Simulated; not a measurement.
# Which element took the place of P in K$_{4}$BeP$_{2}$?

```
P K Be
1.0
     5.65805    0.00000    0.00000
    -2.82902    4.90001    0.00000
     0.00000   -3.26667    8.48234
P K Be
2 4 1
Direct
  0.07885 0.15770 0.23655
  0.92115 0.84230 0.76345
  0.37662 0.75324 0.12986
  0.62338 0.24676 0.87014
  0.20862 0.41724 0.62586
  0.79138 0.58276 0.37414
  0.00000 0.00000 0.00000
```

Method: r2SCAN, PAW datasets, plane waves to 500 eV, 6×6×6 Γ-centred mesh, fermi-dirac occupations of width 0.016 eV. Spin: none. Single points at fixed atoms.

Every P was replaced by another element on the same fractional sites, and the cell was resized from 33.60 to 35.21 Å³ an atom (6×6×6 Γ-centred mesh, fermi-dirac occupations of width 0.100 eV).

The runs give:

```json
{"quantity": "gap on the mesh (eV)", "K$_{4}$BeP$_{2}$": "1.43", "the new compound": "1.24"}
{"quantity": "pressure (GPa)", "K$_{4}$BeP$_{2}$": "-0.9", "the new compound": "-0.1"}
{"quantity": "formation energy (eV/atom)", "K$_{4}$BeP$_{2}$": "-0.515", "the new compound": "-0.557"}
```

Mean Bader charges in e: the swapped site -2.27 → -2.25; K +0.76 → +0.76, Be +1.49 → +1.47.

Q: Which of these is the best guess for the element put in?
A. Br
B. Ga
C. As
D. N

A: C. The compound is K₄BeAs₂. Its As site carries -2.25 e; As has 5 outer electrons, a Pauling electronegativity of 2.18 and a covalent radius of 1.19 Å, against 5, 2.19 and 1.07 Å for P. N has 5, 3.04 and 0.71 Å; Ga has 3, 1.81 and 1.22 Å; Br has 7, 2.96 and 1.20 Å. Charge, size and the count of electrons narrow the choice, and this is the element that was used.

Origins: K4BeP2, a database entry at a slightly scaled volume; K4BeAs2, a known structure type with other elements put in, at an estimated volume. An invented cell need not be a known compound.

Caveats: atoms and cells are not relaxed; pressure is positive in compression; a dash marks a value that doesn't apply or isn't given.

Time and hardware: of two timed runs behind this (inputs of 7 atoms), the shorter took 88 s of wall time and the longer 1.8 min, on one thread (processor not recorded). The program was a development build.
